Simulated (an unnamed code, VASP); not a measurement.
**GaAs in VASP and in the unnamed code**

The input INCAR:

```
SYSTEM = GaAs
ALGO = Fast
EDIFF = 1E-7
EDIFFG = -0.005
ENCUT = 600
GGA = PE
IBRION = 2
ISIF = 3
ISMEAR = 0
LASPH = .True.
LCHARG = .False.
LREAL = .False.
LWAVE = .False.
NELM = 100
NSW = 100
PREC = Accurate
SIGMA = 0.02
```

KPOINTS

```
k-points
0
Gamma
  12 12 6
  0 0 0
```

Contents of POSCAR:

```
GaAs
1.0
    3.9935904432      0.0000000000      0.0000000000
   -1.9967952216      3.4585507761      0.0000000000
    0.0000000000      0.0000000000      6.5861091900
Ga As
2 2
Direct
    0.3333333300      0.6666666700      0.9999841000
    0.6666666700      0.3333333300      0.4999841000
    0.3333333300      0.6666666700      0.3740159000
    0.6666666700      0.3333333300      0.8740159000
```

Input for the unnamed code:

```yaml
crystal:
  lattice:
    - [3.9935904432, 0.0, 0.0]
    - [-1.9967952216, 3.4585507761, 0.0]
    - [0.0, 0.0, 6.58610919]
  atoms:
    - { symbol: Ga, position: [0.33333333, 0.66666667, 0.9999841] }
    - { symbol: Ga, position: [0.66666667, 0.33333333, 0.4999841] }
    - { symbol: As, position: [0.33333333, 0.66666667, 0.3740159] }
    - { symbol: As, position: [0.66666667, 0.33333333, 0.8740159] }
basis:
  ecutwfc: 420
kpoints:
  mp_grid: { grid: [12, 12, 6] }
hamiltonian:
  xc: pbe
scf:
  occupations: { method: gaussian, width: 0.02 }
output:
  forces: true
  stress: true
  eigenvalues: true
  write_density: true
  write_potential: true
  elf: true
  volumetric_format: npy
relax:
  adjacent_minimum: "off"
  f_tol: 0.005
  max_steps: 80
  cell: { stress_tol: 0.05 }
```

Measurements of this composition are mostly on another form, of space group No. 216.

Alike in both runs: task relaxation of cell and atoms; functional PBE; k mesh 12 × 12 × 6; occupations gaussian, width 0.02 eV; no spin polarisation.

```csv
,VASP,unnamed code
version,VASP 6.6.1,unnamed code
potentials or method,"VASP PAW PBE potentials, release 64 (Ga_d, As)","scalar-relativistic, plane waves, PAW"
plane-wave cutoff (eV),600,420
valence electrons in the cell,36,56
```

|  | VASP | unnamed code | unnamed code less VASP |
| --- | --- | --- | --- |
| gap on the k mesh at the Fermi level, each at its own relaxed structure (eV) | 0.16 | 0.18 | +0.020 |
| relaxed volume (Å³/atom) | 23.75 | 23.69 | -0.067 |
| relaxed cell length with the largest relative difference (Å) | 6.682 | 6.673 | -0.0089 |
| energy change over the relaxation (meV/atom) | -9 | -8 | +1.0 |

The two sets of potentials don't hold the same shells in valence.

PBE gaps usually lie below the measured ones, often by a third to a half.

Cost of the runs:

- unnamed code: 100 s of wall time on 1 thread of an Arm Neoverse V1, started by `dft run input.yaml --threads 1 --pin off --max-ram 2560MiB --backend cpu --events-out ev --progress --plain --runs-dir out`.

Each run was timed once on a shared host, so it is rough. The unnamed code's time covers its whole relaxation, of 4 steps. The unnamed code was a development build. These times show the scale of the cost.
